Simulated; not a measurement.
Runs of the program on SiO2. Symmetry: P3_221, No. 154, trigonal system. Conventional cell: a = 4.917 Å, b = 4.917 Å, c = 5.432 Å, α = 90.00°, β = 90.00°, γ = 120.00°. Si (site symmetry 2) is surrounded by 4 O at 1.61 to 1.62 Å. O (site symmetry 1) has 2 Si at 1.61 to 1.62 Å as nearest neighbours. The cell comes from a database or a generator and needn't be the stable form of this composition.

```csv
task,level,potentials or basis,cell,k mesh,cutoff (eV),smearing,level,run kind,points for each segment of the path,gap on the mesh (eV),pressure (GPa),relaxed volume (Å³/atom),largest force (eV/Å)
relaxation of cell and atoms,revPBE+D3(BJ),built-in PAW,relaxed,6 × 6 × 5,420,fermi-dirac 0.05 eV,-,-,-,(a),0.0,12.39,-
band structure,LDA,built-in PAW,as given,6 × 6 × 6,420,fixed,lda,scf,-,5.71,(c),-,0.06
single point,PBE,built-in PAW,as given,6 × 6 × 5,600,fermi-dirac 0.05 eV,-,-,-,5.95,5.6,-,0.28
relaxation of cell and atoms,PBEsol+D3(BJ),built-in PAW,relaxed,6 × 6 × 5,420,fermi-dirac 0.05 eV,-,-,-,5.82,0.0,12.31,-
relaxation of cell and atoms,revPBE,built-in PAW,relaxed,6 × 6 × 5,420,fermi-dirac 0.05 eV,-,-,-,5.73,0.0,(d),-
relaxation of cell and atoms,BLYP+D4,built-in PAW,relaxed,6 × 6 × 5,420,fermi-dirac 0.05 eV,-,-,-,5.98,0.0,12.34,-
relaxation of cell and atoms,revPBE+D4,built-in PAW,relaxed,6 × 6 × 5,420,fermi-dirac 0.05 eV,-,-,-,6.06,0.0,12.18,-
single point,PBE,built-in PAW,as given,6 × 6 × 5,500,fermi-dirac 0.05 eV,-,-,-,5.95,5.6,-,0.28
single point,PBE,built-in PAW earlier set,as given,6 × 6 × 5,930,fermi-dirac 0.05 eV,-,-,-,5.95,5.5,-,0.28
single point,PBE0,built-in PAW,as given,4 × 4 × 4,420,fermi-dirac 0.05 eV,-,-,-,8.58,-,-,0.07
band structure,PBEsol,built-in PAW,as given,6 × 6 × 5,420,fermi-dirac 0.05 eV,-,-,10,5.83,(b),-,0.18
relaxation of cell and atoms,r2SCAN+rVV10,built-in PAW,relaxed,6 × 6 × 5,500,fermi-dirac 0.05 eV,-,-,-,6.60,0.0,12.26,0.01
```

Alike in all rows: no spin polarisation.

Question: Estimate the missing entries.

Answer: (a) 6.02; (b) 2.6; (c) -1.9; (d) 13.88.

Caveats: odd divisions of the mesh miss points on the zone boundary, where band edges often lie, so the gap on the mesh can be too wide (some runs); the PAW data sets come from PBE, with cores solved anew for the run's functional, which leaves a small shift of forces and pressure (some runs); the plane-wave basis is chosen anew once the cell has moved, so the energies of steps on either side of that aren't comparable (some runs); the potentials were made for another functional, which shifts forces and pressure (some runs).

A k mesh can miss the band edges.

Not every run made on this cell is shown here.

Timing: 12 timed runs behind this (inputs of 9 atoms) needed 2.3 to 80 s of wall time each (median 22 s), on 2 to 4 threads of various AMD EPYC, Arm Neoverse and Intel Xeon processors, plus one NVIDIA H100 GPU for one of the runs. Of these: PBE single point (3 runs), 2.3 to 10 s each on 4 threads; PBEsol band structure, 15 s on 4 threads; PBE0 single point, 16 s on one NVIDIA H100 GPU, with 2 threads; revPBE cell relaxation, 33 s on 4 threads; revPBE+D3(BJ) cell relaxation, 54 s on 4 threads; BLYP+D4 cell relaxation, 80 s on 4 threads. Launch command of the longest: `dft run input.yaml --threads 4 --pin off --max-ram 11264MiB --backend cpu --events-out ev --progress --plain --runs-dir out`. Each time covers all that its run computed. The hosts were shared, and the program was a development build.
